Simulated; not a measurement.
A 2-atom cell of CaS started from a crystallographic database, relaxed with r2SCAN in a plane-wave code. Space group Fm-3m (No. 225), cubic; conventional cell a = 5.696 Å, 23.10 Å³ an atom. Ca has 6 S at 2.85 Å; S has 6 Ca at 2.85 Å.

The axes x, y and z are those of this cell:
```
CELL_PARAMETERS angstrom
0.00000 2.84794 2.84794
2.84794 0.00000 2.84794
2.84794 2.84794 0.00000
ATOMIC_POSITIONS crystal
Ca 0.00000 0.00000 0.00000
S 0.50000 0.50000 0.50000
```

Unstrained: The PBE gap is indirect, 2.363 eV (Γ to X), below the direct gap of 3.169 eV at X. The r2SCAN gap is indirect, 2.801 eV (Γ to X), below the direct gap of 3.629 eV at X. The HSE06 gap is indirect, 3.411 eV (Γ to X), below the direct gap of 4.317 eV at X. Meshes: PBE 8×8×8, r2SCAN 8×8×8, HSE06 6×6×6. Strains are changes of length per length. After each strain the atoms were relaxed again with r2SCAN within the symmetry that the strain leaves, so tilts or polar shifts that break it weren't tested; points keep the names that they have in the unstrained zone. No spin polarisation and no zero-point or thermal motion.

**Question.** Estimate what uniaxial +5.0 % along z, other directions held does to the gap.

**Answer.** PBE: the gap goes from 2.363 to 2.457 eV (+0.094 eV); with r2SCAN the top three valence levels at Γ, degenerate before, become 2+1 from the top over 20 meV. r2SCAN: the gap goes from 2.801 to 2.894 eV (+0.093 eV). HSE06: the gap goes from 3.411 to 3.514 eV (+0.103 eV). The r2SCAN energy rises by 20.0 meV an atom.

**Question.** Estimate what isotropic +3.68 % on every length does to the gap.

**Answer.** PBE: the gap goes from 2.363 to 2.564 eV (+0.201 eV). r2SCAN: the gap goes from 2.801 to 3.007 eV (+0.206 eV). HSE06: the gap goes from 3.411 to 3.629 eV (+0.218 eV). The r2SCAN energy rises by 48.2 meV an atom.

The meshes of the hybrids are coarse, so their gaps aren't converged to the digits shown.

The splittings at Γ are without spin-orbit coupling, which regroups them where it is of like size or larger.

Cost: 12 timed runs behind this (inputs of 2 atoms) needed 0.87 to 40 s of wall time each (median 2.9 s), on 2 to 4 threads of Arm Neoverse N1 or Arm Neoverse V1. For example: PBE single point (2 runs), 0.87 to 1.4 s each on 4 threads; PBE band structure, 1.6 s on 2 threads; r2SCAN single point (3 runs), 1.8 to 3.2 s each on 2 to 4 threads; PBE relaxation, 2.6 s on 2 threads; r2SCAN relaxation, 5.2 s on 2 threads; HSE06 single point (3 runs), 37 to 40 s each on 2 to 4 threads. This isn't a like-for-like benchmark. The hosts were shared, and the program was a development build.
